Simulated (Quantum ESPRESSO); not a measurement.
# ZnPt (P4/mmm) in Quantum ESPRESSO: single point with PBEsol

Aim: the single point of ZnPt with PBEsol.

Everything below comes from runs of Quantum ESPRESSO 7.5. Logs are shortened: lines on timing, memory, paths and dates and some standing lists are left out, and cuts for length are marked.

## (1) Starting point

It takes space group P4/mmm (No. 123, tetragonal). Conventional cell: a = 2.864 Å, b = 2.864 Å, c = 3.510 Å, α = 90.00°, β = 90.00°, γ = 90.00°. Around Pt (site symmetry 4/mmm) lie 8 Zn at 2.68 Å and 4 Pt at 2.86 Å. Around Zn (site symmetry 4/mmm) lie 8 Pt at 2.68 Å and 4 Zn at 2.86 Å.

## (2) Single point, PBEsol

Input file run.py:

```python
import numpy as np
from ase.calculators.espresso import Espresso, EspressoProfile
from ase import Atoms

atoms = Atoms(['Pt', 'Zn'],
              cell=[[2.864, 0.0, 0.0], [0.0, 2.864, 0.0], [0.0, 0.0, 3.51]],
              scaled_positions=[[0.0, 0.0, 0.0], [0.5, 0.5, 0.5]],
              pbc=True)

input_data = {
    'control': {'calculation': 'scf', 'prefix': 'pwscf', 'outdir': './tmp', 'tprnfor': True, 'tstress': True, 'disk_io': 'nowf'},
    'system': {'ecutwfc': 56.0, 'ecutrho': 448.0, 'nbnd': 26, 'occupations': 'smearing', 'smearing': 'fd', 'degauss': 0.00367493},
    'electrons': {'conv_thr': 4e-10, 'electron_maxstep': 120, 'mixing_beta': 0.5},
}
pseudopotentials = {'Zn': 'zn_pbesol_v1.uspp.F.UPF', 'Pt': 'pt_pbesol_v1.4.uspp.F.UPF'}
profile = EspressoProfile(command='mpirun -n 2 pw.x -nk 2', pseudo_dir='pseudo')
dft = Espresso(profile=profile, input_data=input_data, pseudopotentials=pseudopotentials, kpts=(9, 9, 8), koffset=(0, 0, 0))
atoms.calc = dft

print(f'energy {atoms.get_potential_energy():.8f} eV')
print('forces (eV/A)')
print(np.round(atoms.get_forces(), 6))
print('stress (eV/A^3, Voigt)')
print(np.round(atoms.get_stress(), 8))
print(f'Fermi level {dft.get_fermi_level():.4f} eV')
```

Potentials or basis: GBRV 1.5 PBEsol.

Started as:

```sh
$ OMP_NUM_THREADS=1 python run.py
```

Standard output:

```text
energy -9141.38175833 eV
forces (eV/A)
[[0. 0. 0.]
 [0. 0. 0.]]
stress (eV/A^3, Voigt)
[ 0.03624794  0.03624794  0.03977275 -0.         -0.         -0.        ]
Fermi level 18.6493 eV
```

espresso.pwi:

```text
&CONTROL
   calculation      = 'scf'
   tstress          = .true.
   tprnfor          = .true.
   outdir           = './tmp'
   prefix           = 'pwscf'
   disk_io          = 'nowf'
   pseudo_dir       = 'pseudo'
/
&SYSTEM
   nbnd             = 26
   ecutwfc          = 56.0
   ecutrho          = 448.0
   occupations      = 'smearing'
   degauss          = 0.00367493
   smearing         = 'fd'
   ntyp             = 2
   nat              = 2
   ibrav            = 0
/
&ELECTRONS
   electron_maxstep = 120
   conv_thr         = 4e-10
   mixing_beta      = 0.5
/
&IONS
/
&CELL
/
&FCP
/
&RISM
/
ATOMIC_SPECIES
Pt 195.084 pt_pbesol_v1.4.uspp.F.UPF
Zn 65.38 zn_pbesol_v1.uspp.F.UPF

K_POINTS automatic
9 9 8  0 0 0

CELL_PARAMETERS angstrom
2.86400000000000 0.00000000000000 0.00000000000000
0.00000000000000 2.86400000000000 0.00000000000000
0.00000000000000 0.00000000000000 3.51000000000000

ATOMIC_POSITIONS angstrom
Pt 0.0000000000 0.0000000000 0.0000000000  
Zn 1.4320000000 1.4320000000 1.7550000000
```

espresso.pwo:

```text
This program is part of the open-source Quantum ESPRESSO suite
     for quantum simulation of materials; please cite
         "P. Giannozzi et al., J. Phys.:Condens. Matter 21 395502 (2009);
         "P. Giannozzi et al., J. Phys.:Condens. Matter 29 465901 (2017);
         "P. Giannozzi et al., J. Chem. Phys. 152 154105 (2020);
     in publications or presentations arising from this work. More details at

Warning: card &CELL ignored
Warning: card &FCP ignored
Warning: card &RISM ignored

     Message from routine setup:
     using ibrav=0 with symmetry is DISCOURAGED, use correct ibrav instead

     K-points division:     npool     =       2
     Subspace diagonalization in iterative solution of the eigenvalue problem:
     a serial algorithm will be used

     G-vector sticks info
     --------------------
     sticks:   dense  smooth     PW     G-vecs:    dense   smooth      PW
     Sum        1041     517    161                31157    10979    1921

     Using Slab Decomposition

     bravais-lattice index     =            0
     lattice parameter (alat)  =       5.4122  a.u.
     unit-cell volume          =     194.2897 (a.u.)^3
     number of atoms/cell      =            2
     number of atomic types    =            2
     number of electrons       =        36.00
     number of Kohn-Sham states=           26
     kinetic-energy cutoff     =      56.0000  Ry
     charge density cutoff     =     448.0000  Ry
     scf convergence threshold =      4.0E-10
     mixing beta               =       0.5000
     number of iterations used =            8  plain     mixing
     Exchange-correlation= SLA  PW   PSX  PSC
                           (   1   4  10   8   0   0   0)

     celldm(1)=   5.412176  celldm(2)=   0.000000  celldm(3)=   0.000000
     celldm(4)=   0.000000  celldm(5)=   0.000000  celldm(6)=   0.000000

     crystal axes: (cart. coord. in units of alat)
               a(1) = (   1.000000   0.000000   0.000000 )
               a(2) = (   0.000000   1.000000   0.000000 )
               a(3) = (   0.000000   0.000000   1.225559 )

     reciprocal axes: (cart. coord. in units 2 pi/alat)
               b(1) = (  1.000000  0.000000  0.000000 )
               b(2) = (  0.000000  1.000000  0.000000 )
               b(3) = (  0.000000  0.000000  0.815954 )

     PseudoPot. # 1 for Pt read from file:
     pt_pbesol_v1.4.uspp.F.UPF
     Pseudo is Ultrasoft + core correction, Zval = 16.0
     Generated by new atomic code, or converted to UPF format
     Using radial grid of  985 points,  6 beta functions with:
                l(1) =   0
                l(2) =   0
                l(3) =   1
                l(4) =   1
                l(5) =   2
                l(6) =   2
     Q(r) pseudized with  8 coefficients,  rinner =    1.300   1.300   1.300
                                                       1.300   1.300

     PseudoPot. # 2 for Zn read from file:
     zn_pbesol_v1.uspp.F.UPF
     Pseudo is Ultrasoft, Zval = 20.0
     Generated by new atomic code, or converted to UPF format
     Using radial grid of  943 points,  6 beta functions with:
                l(1) =   0
                l(2) =   0
                l(3) =   1
                l(4) =   1
                l(5) =   2
                l(6) =   2
     Q(r) pseudized with  8 coefficients,  rinner =    1.100   1.100   1.100
                                                       1.100   1.100

     atomic species   valence    mass     pseudopotential
     Pt               16.00   195.08400     Pt( 1.00)
     Zn               20.00    65.38000     Zn( 1.00)

     16 Sym. Ops., with inversion, found

   Cartesian axes

     site n.     atom                  positions (alat units)
         1        Pt     tau(   1) = (   0.0000000   0.0000000   0.0000000  )
         2        Zn     tau(   2) = (   0.5000000   0.5000000   0.6127793  )

     number of k points=    75  Fermi-Dirac smearing, width (Ry)=  0.0037
                       cart. coord. in units 2pi/alat
        k(    1) = (   0.0000000   0.0000000   0.0000000), wk =   0.0030864
        k(    2) = (   0.0000000   0.0000000   0.1019943), wk =   0.0061728
        k(    3) = (   0.0000000   0.0000000   0.2039886), wk =   0.0061728
        k(    4) = (   0.0000000   0.0000000   0.3059829), wk =   0.0061728
        k(    5) = (   0.0000000   0.0000000  -0.4079772), wk =   0.0030864
        k(    6) = (   0.0000000   0.1111111   0.0000000), wk =   0.0123457
[... 67 lines left out ...]
        k(   74) = (   0.4444444   0.4444444   0.3059829), wk =   0.0246914
        k(   75) = (   0.4444444   0.4444444  -0.4079772), wk =   0.0123457

     Dense  grid:    31157 G-vectors     FFT dimensions: (  40,  40,  45)

     Smooth grid:    10979 G-vectors     FFT dimensions: (  25,  25,  32)

     Initial potential from superposition of free atoms

     starting charge      35.4999, renormalised to      36.0000

     negative rho (up, down):  1.821E-01 0.000E+00
     Starting wfcs are   25 randomized atomic wfcs +    1 random wfcs

     Self-consistent Calculation

     iteration #  1     ecut=    56.00 Ry     beta= 0.50
     Davidson diagonalization with overlap
     ethr =  1.00E-02,  avg # of iterations =  4.7

     negative rho (up, down):  1.726E-01 0.000E+00

     total energy              =    -671.36722640 Ry
     estimated scf accuracy    <       1.31889317 Ry

     iteration #  2     ecut=    56.00 Ry     beta= 0.50
     Davidson diagonalization with overlap
     ethr =  3.66E-03,  avg # of iterations =  2.0

     negative rho (up, down):  1.729E-01 0.000E+00

     total energy              =    -671.79423447 Ry
     estimated scf accuracy    <       0.51426247 Ry

     iteration #  3     ecut=    56.00 Ry     beta= 0.50
     Davidson diagonalization with overlap
     ethr =  1.43E-03,  avg # of iterations =  2.0

     negative rho (up, down):  1.729E-01 0.000E+00

     total energy              =    -671.87658061 Ry
     estimated scf accuracy    <       0.01118585 Ry

     iteration #  4     ecut=    56.00 Ry     beta= 0.50
     Davidson diagonalization with overlap
     ethr =  3.11E-05,  avg # of iterations =  2.9
[... 37 lines left out ...]
     negative rho (up, down):  1.722E-01 0.000E+00

     total energy              =    -671.87922549 Ry
     estimated scf accuracy    <       0.00000004 Ry

     iteration #  9     ecut=    56.00 Ry     beta= 0.50
     Davidson diagonalization with overlap
     ethr =  1.05E-10,  avg # of iterations =  3.4

     negative rho (up, down):  1.722E-01 0.000E+00

     total energy              =    -671.87922550 Ry
     estimated scf accuracy    <       0.00000001 Ry

     iteration # 10     ecut=    56.00 Ry     beta= 0.50
     Davidson diagonalization with overlap
     ethr =  3.49E-11,  avg # of iterations =  2.0

     negative rho (up, down):  1.722E-01 0.000E+00

     End of self-consistent calculation

          k = 0.0000 0.0000 0.0000 (  1351 PWs)   bands (ev):

  -106.9144 -61.2410 -61.2410 -61.2204 -33.9124 -33.8249 -33.8249   8.2263
    10.9544  11.0138  11.7652  11.7652  11.9991  14.0690  14.6791  17.1407
    17.1407  17.7133  21.0475  26.9695  26.9695  27.4849  33.7003  34.1116
    35.8940  38.7614

          k = 0.0000 0.0000 0.1020 (  1380 PWs)   bands (ev):

  -106.9144 -61.2410 -61.2410 -61.2205 -33.9149 -33.8248 -33.8248   8.4555
    11.0086  11.0541  11.7800  11.7800  12.0058  14.0231  14.5953  16.9941
    16.9941  17.7028  19.9843  27.4133  27.4133  28.9394  32.9125  33.9734
    36.9220  38.3410

          k = 0.0000 0.0000 0.2040 (  1392 PWs)   bands (ev):

  -106.9144 -61.2410 -61.2410 -61.2206 -33.9207 -33.8246 -33.8246   9.1193
    11.1399  11.1574  11.8178  11.8178  12.0220  13.9063  14.2500  16.6631
    16.6631  17.6773  18.2309  28.6309  28.6309  31.8767  31.8826  33.5824
    36.8966  36.8966

          k = 0.0000 0.0000 0.3060 (  1388 PWs)   bands (ev):

  -106.9144 -61.2410 -61.2410 -61.2207 -33.9266 -33.8243 -33.8243  10.1199
    11.2547  11.2706  11.8587  11.8587  12.0384  13.4422  13.7792  16.3573
    16.3573  17.0673  17.6518  30.3937  30.3937  31.1943  32.8400  34.7736
    34.7736  34.9360

          k = 0.0000 0.0000-0.4080 (  1408 PWs)   bands (ev):
[... 475 lines left out ...]
          k = 0.4444 0.4444 0.2040 (  1359 PWs)   bands (ev):

  -106.9136 -61.2479 -61.2479 -61.2195 -33.9793 -33.9790 -33.8887  11.0726
    11.2888  11.2895  11.4532  12.2217  13.4227  14.3771  14.5915  16.5470
    18.3869  19.8432  21.1575  22.8087  24.5564  26.9557  28.5764  28.7700
    30.6273  38.6834

          k = 0.4444 0.4444 0.3060 (  1369 PWs)   bands (ev):

  -106.9136 -61.2479 -61.2479 -61.2196 -33.9789 -33.9787 -33.8939  11.2414
    11.4172  11.4251  11.8394  12.2077  13.2284  13.7233  13.9332  17.0598
    18.4759  21.1056  22.0293  22.8650  24.4654  25.6930  27.0272  27.9102
    29.3515  40.7758

          k = 0.4444 0.4444-0.4080 (  1368 PWs)   bands (ev):

  -106.9136 -61.2479 -61.2479 -61.2196 -33.9787 -33.9786 -33.8960  11.3200
    11.4689  11.4979  12.0621  12.1968  13.1045  13.4621  13.6864  17.3242
    18.4970  21.4717  22.3590  23.2617  24.1913  25.6857  26.5351  26.7586
    29.0348  42.1430

     the Fermi energy is    18.6493 ev

!    total energy              =    -671.87922551 Ry
     estimated scf accuracy    <          3.2E-10 Ry
     smearing contrib. (-TS)   =      -0.00026153 Ry
     internal energy E=F+TS    =    -671.87896397 Ry

     The total energy is F=E-TS. E is the sum of the following terms:
     one-electron contribution =    -374.86647654 Ry
     hartree contribution      =     211.26650741 Ry
     xc contribution           =     -98.48147317 Ry
     ewald contribution        =    -409.79752167 Ry

     convergence has been achieved in  10 iterations

     negative rho (up, down):  1.722E-01 0.000E+00

     Forces acting on atoms (cartesian axes, Ry/au):

     atom    1 type  1   force =     0.00000000    0.00000000    0.00000000
     atom    2 type  2   force =     0.00000000    0.00000000    0.00000000

     Total force =     0.000000     Total SCF correction =     0.000000

     Computing stress (Cartesian axis) and pressure

     negative rho (up, down):  1.722E-01 0.000E+00
          total   stress  (Ry/bohr**3)                   (kbar)     P=      -59.96
  -0.00039479   0.00000000   0.00000000          -58.08        0.00        0.00
   0.00000000  -0.00039479   0.00000000            0.00      -58.08        0.00
   0.00000000   0.00000000  -0.00043318            0.00        0.00      -63.72

=------------------------------------------------------------------------------=
   JOB DONE.
=------------------------------------------------------------------------------=
```

Wall time 31 s (2 MPI ranks of Arm Neoverse N1, shared host); peak memory 0.24 GiB.

What came out:

```yaml
Free_energy: -9141.3826 eV
Pressure: -6.0 GPa
Band_gap_on_the_k_mesh: none (metal or under the smearing width)
```

Levels at points of the mesh, in eV from the Fermi level:
```csv
k point,band 16,band 17,band 18,band 19,band 20,band 21
"(0.00, 0.00, 0.00)",-1.51,-1.51,-0.94,2.40,8.32,8.32
"(0.00, 0.00, -0.50)",-2.41,-2.41,-1.92,-1.01,12.31,13.68
```

The run has no spin-orbit coupling, so splittings on Pt are missing.

## (3) The reference run

An earlier run on the cell as given: functional PBEsol; potentials or basis GBRV 1.5 PBEsol; cutoff 762 eV; density cutoff 6095 eV; k mesh 9 × 9 × 8; occupations fermi-dirac, width 0.05 eV; no spin polarisation.

* Pressure: -6.0 GPa
* Band gap on the k mesh: none (metal or under the smearing width)
